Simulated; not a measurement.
Crystal: TiPd3.

```
Pd Ti
1.0
     3.82000    0.00000    0.00000
     0.00000    3.82000    0.00000
     0.00000    0.00000    3.82000
Pd Ti
3 1
Direct
  0.50000 0.50000 0.00000
  0.50000 0.00000 0.50000
  0.00000 0.50000 0.50000
  0.00000 0.00000 0.00000
```

* Program: an electronic-structure code
* Task: single point
* Functional: PBEsol
* Potentials or basis: all-electron LAPW, scalar-relativistic
* Cutoff: 278 eV (chosen from the basis error)
* Basis error allowed: 0.001 eV/atom
* k mesh: 7 × 7 × 7
* Occupations: fermi-dirac, width 0.05 eV
* Spin: no spin polarisation

On this cell: pressure 8.4 GPa; largest force zero by symmetry; band gap on the k mesh none (metal or under the smearing width).

The same run follows on a disturbed copy (atoms moved at random, drawn with an rms of 0.05 Å):

```xyz
4
Lattice="3.8200 0.0000 0.0000 0.0000 3.8200 0.0000 0.0000 0.0000 3.8200" Properties=species:S:1:pos:R:3 pbc="T T T"
Pd    1.9217    1.8512   -0.0262
Pd    1.9217    0.0182    1.9358
Pd   -0.0093    1.9020    1.9421
Ti   -0.0214   -0.0133    0.0605
```

What changes?

The energy (extrapolated to zero smearing) moves by +14.4 meV/atom; pressure 9.0 GPa; largest force 1.084 eV/Å; band gap on the k mesh none (metal or under the smearing width).

Forces on the atoms (eV/Å):
```
Pd  -0.222  0.658  0.833
Pd  -0.219 -0.749 -0.300
Pd   0.290  0.163 -0.348
Ti   0.151 -0.073 -0.184
```

Stress tensor (GPa, compression positive):
```
 8.79  0.02 -0.22
 0.02  9.01  0.48
-0.22  0.48  9.27
```

Time and hardware: of two timed runs behind this (PBEsol single point; inputs of 4 atoms), the shorter needed 12 s of wall time and the longer 2.6 min, on 2 threads of Intel Xeon Platinum 8488C (Sapphire Rapids). Launch command: `dft run input.yaml --threads 2 --pin off --max-ram 8192MiB --backend cpu --events-out ev --progress --plain --runs-dir out`. The hosts were shared with other jobs. The program was a development build.
